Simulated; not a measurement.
Runs of the program on ZrS. The structure is cubic, space group Fm-3m (No. 225). Conventional cell: a = 5.250 Å, b = 5.250 Å, c = 5.250 Å, α = 90.00°, β = 90.00°, γ = 90.00°. Around Zr (site symmetry m-3m) lie 6 S at 2.62 Å. S (site symmetry m-3m) has 6 Zr at 2.62 Å as nearest neighbours.

| task | level | cell | cutoff (eV) | smearing | gap on the mesh (eV) | pressure (GPa) | relaxed volume (Å³/atom) |
| --- | --- | --- | --- | --- | --- | --- | --- |
| relaxation of cell and atoms | PBEsol+D3(BJ) | relaxed | - | fermi-dirac 0.05 eV | - | 0.0 | (a) |
| single point | PBE | as given | 212 | gaussian 0.03 eV | none | -1.7 | - |
| single point | PBE | as given | 212 | gaussian 0.018 eV | none | -1.7 | - |
| relaxation of cell and atoms | revPBE+D3(BJ) | relaxed | - | fermi-dirac 0.05 eV | - | 0.0 | 16.92 |
| relaxation of cell and atoms | revPBE | relaxed | - | fermi-dirac 0.05 eV | - | 0.0 | 18.11 |

Alike in all rows: potentials or basis all-electron LAPW, scalar-relativistic; no spin polarisation; k mesh 9 × 9 × 9; basis error allowed 0.001 eV/atom.

Estimate the missing entries.

(a) 16.68.

A k mesh can miss the band edges, and the runs leave out spin-orbit coupling on Zr.

A gap of «none» marks a metal or a gap under the smearing width.

Wall times with 2 atoms in the input: PBE single point (2 runs), 6.1 to 6.3 s each; revPBE cell relaxation, 15 s; revPBE+D3(BJ) cell relaxation, 20 s; PBEsol+D3(BJ) cell relaxation, 23 s. They ran on one thread of Arm Neoverse V1. Each time covers all that its run computed. The hosts were shared, so the times are rough. The program was a development build.
